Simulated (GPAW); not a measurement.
Nb:

```
CELL_PARAMETERS angstrom
-1.66395 1.66395 1.66395
1.66395 -1.66395 1.66395
1.66395 1.66395 -1.66395
ATOMIC_POSITIONS crystal
Nb 0.00000 0.00000 0.00000
```

* Program: GPAW 26.7.0
* Task: relaxation of cell and atoms
* Functional: BLYP
* Potentials or basis: PAW data sets generated in the run's folder for this functional
* Cutoff: 600 eV
* Basis: pw
* k mesh: 11 × 11 × 11
* Occupations: fermi-dirac, width 0.05 eV
* Spin: no spin polarisation

At the start: pressure 3.1 GPa; volume 18.43 Å³/atom.

**Question.** How do energy, volume and symmetry change on relaxing?

**Answer.** Over 6 steps the energy falls by 3.7 meV/atom and the volume is 18.82 Å³/atom (+2.1 %); space group Im-3m (No. 229, to 0.05 Å).

Step by step:
```tsv
step	energy change (eV)	largest force (eV/Å)	pressure (GPa)	volume (Å³)
1	0.0000	0.0000	3.14	18.43
2	-0.0029	0.0000	1.35	18.63
3	-0.0034	0.0000	-1.09	18.92
4	-0.0035	0.0000	-0.95	18.90
5	-0.0036	0.0000	-0.67	18.87
6	-0.0037	0.0000	-0.29	18.82
```

Final structure:
```cif
data_structure
_symmetry_space_group_name_H-M 'P 1'
_symmetry_Int_Tables_number 1
_cell_length_a 2.9025
_cell_length_b 2.9025
_cell_length_c 2.9025
_cell_angle_alpha 109.471
_cell_angle_beta 109.471
_cell_angle_gamma 109.471
_cell_volume 18.82
loop_
_atom_site_label
_atom_site_type_symbol
_atom_site_fract_x
_atom_site_fract_y
_atom_site_fract_z
_atom_site_occupancy
Nb1 Nb 0.00000 0.00000 0.00000 1
```

Caveat: the real-space grid changes only in steps as the cell moves.

Timing: the BLYP cell relaxation behind this took 42 s of wall time on one thread of Intel Xeon Platinum 8488C (Sapphire Rapids). The host was shared, so the time is rough.
